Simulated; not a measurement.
A plane-wave DFT run (scalar-relativistic PAW potentials unless the input names others): input and command.

```yaml
crystal:
  lattice:
    - [2.9380209034, 0.0, 0.0]
    - [-1.4690104517, 2.5444007392, 0.0]
    - [0.0, 0.0, 2.67968]
  atoms:
    - { symbol: MGx, position: [0.0, 0.0, 0.0] }
    - { symbol: O, position: [0.3333333333, 0.6666666667, 0.5] }
basis:
  ecutwfc: 500
kpoints:
  mp_grid: { grid: [9, 9, 8] }
hamiltonian:
  xc: r2scan
scf:
  occupations: { method: gaussian, width: 0.05 }
  max_iter: 100
output:
  forces: true
  eigenvalues: true
  stress: true
```

```bash
dft run input.yaml --threads 1 --pin off --max-ram 1228MiB --backend cpu --events-out ev --progress --plain --runs-dir out
```

What will the program do with this input?

The program refuses it, because of an unknown element (crystal.atoms[0].symbol: "Mg" → "MGx"). With the sound run's settings it is accepted.

Abridged log:
```
Error: YAML parse error: error: line 7 column 17: `MGx` is not an element symbol (H … Og, case-exact)
 --> <input>:7:17
  |
5 |     - [0.0, 0.0, 2.67968]
6 |   atoms:
7 |     - { symbol: MGx, position: [0.0, 0.0, 0.0] }
  |                 ^ `MGx` is not an element symbol (H … Og, case-exact)
8 |     - { symbol: O, position: [0.3333333333, 0.6666666667, 0.5] }
9 | basis:
  |
```